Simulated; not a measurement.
Debugging cell relaxations under several functionals of Cu, space group P6_3/mmc (the Python package of the program (0.2.0)).

Script `cu.py`:
```python
# -*- coding: utf-8 -*-
"""How the lattice of Cu depends on the functional."""

import dft as az
import numpy as np

K_DENSITY = 3.1
TOLERANCE = 1e-09
SIGMA = 0.05
FORCE_TOL = 0.05

def edges_and_angles(cell):
    cell = np.asarray(cell)
    a, b, c = np.linalg.norm(cell, axis=1)
    cosines = cell[1] @ cell[2] / (b * c), cell[0] @ cell[2] / (a * c), cell[0] @ cell[1] / (a * b)
    return (a, b, c, *np.degrees(np.arccos(cosines)))

lattice = az.Lattice.of(
    (2.530764, 0.0, 0.0),
    (-1.265382, 2.191706, 0.0),
    (0.0, 0.0, 8.261815),
)
sites = [
    ("Cu", (0.0, 0.0, 0.0)),
    ("Cu", (1 / 3, 2 / 3, 0.25)),
    ("Cu", (0.0, 0.0, 0.5)),
    ("Cu", (2 / 3, 1 / 3, 0.75)),
]
structure = az.Crystal(lattice=lattice)
for symbol, position in sites:
    structure = structure.atom(symbol, position)

base = (
    structure.calculation()
    .kpoints(density=K_DENSITY)  # the mesh must be finer for metals
    .scf(tolerance=TOLERANCE)
    .basis(10 * az.bohr)
    .occupations(az.OccupationsMethod.GAUSSIAN, width=SIGMA)  # the run then minimises F = E - TS
    .relax(cell=True, force_tolerance=FORCE_TOL, max_steps=30)
)

levels = [("pbesol", "d3bj"), ("pbesol", "none"), ("blyp", "d3bj")]
print("level            a       b       c    alpha   beta  gamma  V/atom  steps")
for name, dispersion in levels:
    seen = []
    run = base.functional(name, dispersion=dispersion).session().plan()
    outcome = run.execute(on_event=lambda e: seen.append(e) if e["event"] == "relax_step" else None)
    cell = outcome.lattice.cell_ang
    label = name if dispersion == "none" else f"{name}+{dispersion}"
    print("{:13s} {:7.4f} {:7.4f} {:7.4f} {:6.2f} {:6.2f} {:6.2f}".format(label, *edges_and_angles(cell)), f"{abs(np.linalg.det(cell)) / len(outcome.lattice.sites):7.3f} {len(seen):5d}")
```

```console
$ python cu.py
Traceback (most recent call last):
  File "cu.py", line 37, in <module>
    .basis(10 * az.bohr)
     ~~~~~^^^^^^^^^^^^^^
  ...
dft.errors.InputError: .basis: cutoff is an energy (a number in eV, or e.g. 30 * az.Ry), got a length: Length(angstrom=5.291772109029999)
$ echo $?
1
```
(Library frames cut from the traceback.)

Why does it end like this?

The fault: the cutoff is given as a length, not an energy. Mended:

```diff
--- before
+++ after
@@ -8,2 +8,3 @@
 TOLERANCE = 1e-09
+CUTOFF_EV = 450
 SIGMA = 0.05
@@ -36,3 +37,3 @@
     .scf(tolerance=TOLERANCE)
-    .basis(10 * az.bohr)
+    .basis(CUTOFF_EV)
     .occupations(az.OccupationsMethod.GAUSSIAN, width=SIGMA)  # the run then minimises F = E - TS
```

The mended script runs so:

```console
$ python cu.py
level            a       b       c    alpha   beta  gamma  V/atom  steps
DeckWarning: relax.cell: scf.convergence.dr2_threshold = 1e-9 eV is looser than the 4e-10 eV advised for a relaxation that steers and ends on the stress (1e-10 eV for each atom of the cell: 4). What [...]
pbesol+d3bj    2.4778  2.4778  8.1349  90.00  90.00 120.00  10.813     5
pbesol         2.5148  2.5148  8.2623  90.00  90.00 120.00  11.313     5
blyp+d3bj      2.4996  2.4996  8.2330  90.00  90.00 120.00  11.137     5
```
(Warnings from the package without file and line, shortened.)

What to keep in mind:
- Forces vanish by symmetry, so the ions can't move, and the end may be a saddle.
- BLYP and dispersion corrections can be off by several per cent in the lattices of metals, and by several GPa in the pressure at a fixed cell.
- This isn't the structure that Cu takes at ambient conditions.
- Processor time in the engine: 31 s on 1 thread of Intel(R) Xeon(R) Processor @ 2.30GHz, on a shared host, peak memory 0.56 GiB.
